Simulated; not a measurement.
# CoH2Cl2O: a series of runs

A sequence of runs on CoH2Cl2O, in the order made. Open shells can settle in several states, so each run is read by itself.

Method: DFT, PBE, plane-wave PAW, default files, scalar-relativistic.

3 further runs of the same task are left out: 3 set aside as unsound or not needed.

### Step 1. Starting point

The structure is orthorhombic, space group Pnma (No. 62). The conventional cell has a = 8.821 Å, b = 3.543 Å, c = 11.294 Å, α = 90.00°, β = 90.00°, γ = 90.00°. Around Co (site symmetry m) lie 1 O at 2.00 Å and 5 Cl at 2.44 to 2.51 Å. H (site symmetry m) has 1 O at 0.96 Å as nearest neighbours. Cl (site symmetry m) is surrounded by 2 H at 2.25 to 2.29 Å and 2 Co at 2.44 Å. Cl (site symmetry m) has 3 Co at 2.48 to 2.51 Å as nearest neighbours. Around O (site symmetry m) lie 2 H at 0.96 Å.

As a file:

```
Co H Cl O
1.0
     8.82070    0.00000    0.00000
     0.00000    3.54350    0.00000
     0.00000    0.00000   11.29440
Co H Cl O
4 8 8 4
Direct
  0.17900 0.25000 0.48180
  0.32100 0.75000 0.98180
  0.67900 0.25000 0.01820
  0.82100 0.75000 0.51820
  0.31100 0.25000 0.26870
  0.18900 0.75000 0.76870
  0.81100 0.25000 0.23130
  0.68900 0.75000 0.73130
  0.44260 0.25000 0.35490
  0.05740 0.75000 0.85490
  0.94260 0.25000 0.14510
  0.55740 0.75000 0.64510
  0.30700 0.75000 0.59200
  0.19300 0.25000 0.09200
  0.80700 0.75000 0.90800
  0.69300 0.25000 0.40800
  0.96700 0.25000 0.62600
  0.53300 0.75000 0.12600
  0.46700 0.25000 0.87400
  0.03300 0.75000 0.37400
  0.33400 0.25000 0.35200
  0.16600 0.75000 0.85200
  0.83400 0.25000 0.14800
  0.66600 0.75000 0.64800
```

### Step 2. A run

File input.yaml:

```yaml
crystal:
  lattice:
    - [8.8207, 0.0, 0.0]
    - [0.0, 3.5435, 0.0]
    - [0.0, 0.0, 11.2944]
  atoms:
    - { symbol: Co, position: [0.179, 0.25, 0.4818], spin: 3.0 }
    - { symbol: Co, position: [0.321, 0.75, 0.9818], spin: 3.0 }
    - { symbol: Co, position: [0.679, 0.25, 0.0182], spin: 3.0 }
    - { symbol: Co, position: [0.821, 0.75, 0.5182], spin: 3.0 }
    - { symbol: H, position: [0.311, 0.25, 0.2687] }
    - { symbol: H, position: [0.189, 0.75, 0.7687] }
    - { symbol: H, position: [0.811, 0.25, 0.2313] }
    - { symbol: H, position: [0.689, 0.75, 0.7313] }
    - { symbol: H, position: [0.4426, 0.25, 0.3549] }
    - { symbol: H, position: [0.0574, 0.75, 0.8549] }
    - { symbol: H, position: [0.9426, 0.25, 0.1451] }
    - { symbol: H, position: [0.5574, 0.75, 0.6451] }
    - { symbol: Cl, position: [0.307, 0.75, 0.592] }
    - { symbol: Cl, position: [0.193, 0.25, 0.092] }
    - { symbol: Cl, position: [0.807, 0.75, 0.908] }
    - { symbol: Cl, position: [0.693, 0.25, 0.408] }
    - { symbol: Cl, position: [0.967, 0.25, 0.626] }
    - { symbol: Cl, position: [0.533, 0.75, 0.126] }
    - { symbol: Cl, position: [0.467, 0.25, 0.874] }
    - { symbol: Cl, position: [0.033, 0.75, 0.374] }
    - { symbol: O, position: [0.334, 0.25, 0.352] }
    - { symbol: O, position: [0.166, 0.75, 0.852] }
    - { symbol: O, position: [0.834, 0.25, 0.148] }
    - { symbol: O, position: [0.666, 0.75, 0.648] }
magnetization:
  spin_polarized: true
kpoints:
  mp_grid: { grid: [3, 6, 2] }
scf:
  occupations: { method: fermi_dirac, width: 0.02 }
hamiltonian:
  xc: pbe
  pseudopotentials: { kind: paw }
output:
  forces: true
  stress: true
  populations: true
  efg:
    quadrupole_moments_barn: { Co: 0.42, H: 0.00285783, Cl: -0.08112, O: -0.02558 }
    contact_densities: true
```

Launch:

```bash
$ dft run input.yaml --threads 4 --pin off --max-ram 8192MiB --backend cpu --events-out ev --progress --plain --runs-dir out
```

Standard output (excerpt; [...] marks lines left out):

```text
Warning: RAYON_NUM_THREADS=4 ignored (pool sized by the plan → 4); use --threads N
[...]
Pseudopotentials: kind: paw
Pseudopotential: Co, paw, valence charge 17, recommended cutoff 420 eV (normal), Co.paw
Pseudopotential: H, paw, valence charge 1, recommended cutoff 420 eV (normal), H.paw
Pseudopotential: Cl, paw, valence charge 7, recommended cutoff 420 eV (normal), Cl.paw
Pseudopotential: O, paw, valence charge 6, recommended cutoff 420 eV (normal), O.paw
Functional definition: PBE
[...]
Crystal: 24 atoms, lattice volume = 353.019 Å³
Basis set: ecut = 420 eV, 6839 PW (Γ), exchange–correlation on 120×48×160 points (8 copies of the dense FFT grid, shifted against one another)
Bands: 108, of which v1, the nominal top of the filled ones, is band 78 counted from 1 (77 counted from 0)
Symmetry: 8 space group operations
Space group: Pnma (ITA 62), of the structure as read, at distance tolerance 7.1e-5 Å
Magnetic group: BNS 62.441 (UNI 539), of the structure as read, at distance tolerance 7.1e-5 Å
k-points: 16 of 36
[...]
Starting moments: Σ|m| = 12 μB on 4 of 24 sites
[...]
SCF iter   1: F=—  HF=-31561.424850 eV  |F-HF|=—  |Δ(HF+E_count)|=         —  Δρ=2.44e-1 (↑5.39e-2 ↓2.44e-1)  dr2=3.02e2  dr2_m=3.34e1  M=4.001 μB ∫|m|=4.155 μB  β_m=0.30  ethr=3.10e-3  ⟨swp⟩=7.0  Hψ=15254  notcnv=0  defer=139
[...]
spin=Collinear: Kerker preconditioning applied to the charge; magnetization (m = ρ↑ − ρ↓) channel mixes plain (no charge-response kernel on spin).
[...]
WARN: an SCF from antiferromagnetic starting moments (3.00, -3.00, -3.00, 3.00, 0.00, 0.00, 0.00, 0.00, 0.00, 0.00, 0.00, 0.00, 0.00, 0.00, 0.00, 0.00, 0.00, 0.00, 0.00, 0.00, 0.00, 0.00, 0.00, 0.00 Bohr magnetons, atom by atom) was not made, by what the run has read of turns of its [...]
            electrostatic potential = -1773.027951 V   contact ρ = 24095.956413 e/Å³   contact ρ_s (e/Å³): all electrons +1.146289, valence +1.187818
[...]
            electrostatic potential = -617.280467 V   contact ρ = 2153.802215 e/Å³   contact ρ_s (e/Å³): all electrons +0.812635, valence +0.887837
[...]
            electrostatic potential = -617.280467 V   contact ρ = 2153.802215 e/Å³   contact ρ_s (e/Å³): all electrons +0.812635, valence +0.887837
[...]
            electrostatic potential = -617.280467 V   contact ρ = 2153.802215 e/Å³   contact ρ_s (e/Å³): all electrons +0.812635, valence +0.887837
[...]
            electrostatic potential = -617.280467 V   contact ρ = 2153.802215 e/Å³   contact ρ_s (e/Å³): all electrons +0.812635, valence +0.887837
--- Band table (eV; the first three rows and the last of 32) ---
[...]
--- Löwdin populations: 24 sites ---
  site symbol       q [e]    m [muB]
     0     Co     15.9376     2.5434
     1     Co     15.9376     2.5434
     2     Co     15.9376     2.5434
     3     Co     15.9376     2.5434
     4      H      0.6026     0.0004
     5      H      0.6026     0.0004
     6      H      0.6026     0.0004
     7      H      0.6026     0.0004
     8      H      0.5940     0.0009
     9      H      0.5940     0.0009
    10      H      0.5940     0.0009
    11      H      0.5940     0.0009
    12     Cl      7.4733     0.1690
    13     Cl      7.4733     0.1690
    14     Cl      7.4733     0.1690
    15     Cl      7.4733     0.1690
    16     Cl      7.4688     0.2009
    17     Cl      7.4688     0.2009
    18     Cl      7.4688     0.2009
    19     Cl      7.4688     0.2009
    20      O      6.6855     0.0853
    21      O      6.6855     0.0853
    22      O      6.6855     0.0853
    23      O      6.6855     0.0853
  spilling = 0.006108 (of n_electrons = 156.000000)
```

Caution: the run may have ended on a state that is not the lowest.

Wall time 73 s (4 threads of Intel Xeon 6975P-C (Granite Rapids), shared host); peak memory 3.4 GiB.

### Step 3. Ions relaxed at fixed cell

Edit input.yaml of step 2 so:

```diff
@@ -46 +46,4 @@
     contact_densities: true
+relax:
+  f_tol: 0.02
+  max_steps: 60
```

Launch:

```bash
$ dft run input.yaml --threads 4 --pin off --max-ram 8192MiB --backend cpu --events-out ev --progress --plain --runs-dir out
```

Standard output (excerpt; [...] marks lines left out):

```text
Warning: output.stress: scf.convergence.dr2_threshold = 1e-7 eV (the SCF's general default) is looser than the 2.4e-9 eV advised for a printed stress (1e-10 eV for each atom of the cell: 24). What an SCF threshold leaves in a stress goes as its square root, and in the free energy as the [...]
Warning: RAYON_NUM_THREADS=4 ignored (pool sized by the plan → 4); use --threads N
[...]
Pseudopotentials: kind: paw
Pseudopotential: Co, paw, valence charge 17, recommended cutoff 420 eV (normal), Co.paw
Pseudopotential: H, paw, valence charge 1, recommended cutoff 420 eV (normal), H.paw
Pseudopotential: Cl, paw, valence charge 7, recommended cutoff 420 eV (normal), Cl.paw
Pseudopotential: O, paw, valence charge 6, recommended cutoff 420 eV (normal), O.paw
Functional definition: PBE
[...]
Crystal: 24 atoms, lattice volume = 353.019 Å³
Basis set: ecut = 420 eV, 6839 PW (Γ), exchange–correlation on 120×48×160 points (8 copies of the dense FFT grid, shifted against one another)
Bands: 108, of which v1, the nominal top of the filled ones, is band 78 counted from 1 (77 counted from 0)
Symmetry: 8 space group operations
[...]
WARN: an SCF from antiferromagnetic starting moments (3.00, -3.00, -3.00, 3.00, 0.00, 0.00, 0.00, 0.00, 0.00, 0.00, 0.00, 0.00, 0.00, 0.00, 0.00, 0.00, 0.00, 0.00, 0.00, 0.00, 0.00, 0.00, 0.00, 0.00 Bohr magnetons, atom by atom) was not made, by what the run has read of turns of its [...]
    - { symbol: Cl, position: [0.03628250659994574, 0.75, 0.3770645634779502] }
    - { symbol: O, position: [0.33868634467161707, 0.25, 0.35796628499969174] }
    - { symbol: O, position: [0.161313655328383, 0.75, 0.8579662849996917] }
    - { symbol: O, position: [0.838686344671617, 0.25, 0.14203371500030823] }
    - { symbol: O, position: [0.661313655328383, 0.75, 0.6420337150003083] }
--- Löwdin populations: 24 sites ---
  site symbol       q [e]    m [muB]
     0     Co     15.9440     2.5351
     1     Co     15.9440     2.5351
     2     Co     15.9440     2.5351
     3     Co     15.9440     2.5351
     4      H      0.6067     0.0004
     5      H      0.6067     0.0004
     6      H      0.6067     0.0004
     7      H      0.6067     0.0004
     8      H      0.6037     0.0009
     9      H      0.6037     0.0009
    10      H      0.6037     0.0009
    11      H      0.6037     0.0009
    12     Cl      7.4666     0.1651
    13     Cl      7.4666     0.1651
    14     Cl      7.4666     0.1651
    15     Cl      7.4666     0.1651
    16     Cl      7.4606     0.2093
    17     Cl      7.4606     0.2093
    18     Cl      7.4606     0.2093
    19     Cl      7.4606     0.2093
    20      O      6.6806     0.0894
    21      O      6.6806     0.0894
    22      O      6.6806     0.0894
    23      O      6.6806     0.0894
  spilling = 0.006098 (of n_electrons = 156.000000)
```

Caution: the run may have ended on a state that is not the lowest.

It took 78 s on 4 threads of Intel Xeon 6975P-C (Granite Rapids), shared host; peak memory 1.8 GiB.

### Step 4. The runs at a glance

| step | level | volume (Å³/atom) | pressure (GPa) | largest spin moment (μB) | time |
| --- | --- | --- | --- | --- | --- |
| 2 | DFT, PBE | 14.709 | 1.3 | 2.41 | 73 s |
| 3 | DFT, PBE | 14.709 | 0.4 | 2.41 | 78 s |

A relaxation can end in another state than it starts from.

Each row holds for the state that its run reached, which need not be the ground state, so the rows aren't joined into a trend here.
